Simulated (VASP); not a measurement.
The system is YBRh3.

```
CELL_PARAMETERS angstrom
4.16410 0.00000 0.00000
0.00000 4.16410 0.00000
0.00000 0.00000 4.16410
ATOMIC_POSITIONS crystal
Y 0.00000 0.00000 0.00000
B 0.50000 0.50000 0.50000
Rh 0.00000 0.50000 0.50000
Rh 0.50000 0.00000 0.50000
Rh 0.50000 0.50000 0.00000
```

Base run:

```yaml
Program: VASP 6.6.1
Functional: BLYP
Potentials_or_basis: VASP PAW PBE potentials, release 64 (Y_sv, B, Rh_pv)
Cutoff: 520 eV
k_mesh: 6 × 6 × 6
Occupations: methfessel-paxton, width 0.1 eV
Spin: no spin polarisation
```

Its results: band gap on the k mesh none (metal or under the smearing width); pressure 14.0 GPa.

Q: The run is repeated on the same cell with these changes: functional from BLYP to PBE; further incar settings from ALGO = Normal; EDIFF = 1e-07; NBANDS = 38 to ALGO = Fast; EDIFF = 1e-06; NBANDS = 38. What comes out?

A: Band gap on the k mesh none (metal or under the smearing width); pressure 5.0 GPa.

Caveats: the PAW data sets were made with another functional, which shifts forces and pressure a little (some runs).

Wall-clock times with 5 atoms in the input: PBE single point, 24 s; BLYP single point, 35 s. They ran on one MPI rank of Intel Xeon 6975P-C (Granite Rapids). Launch command: `mpirun -np 1 vasp_std > vasp.out`. Each time covers all that its run computed. The hosts were shared with other jobs, which can slow a run.
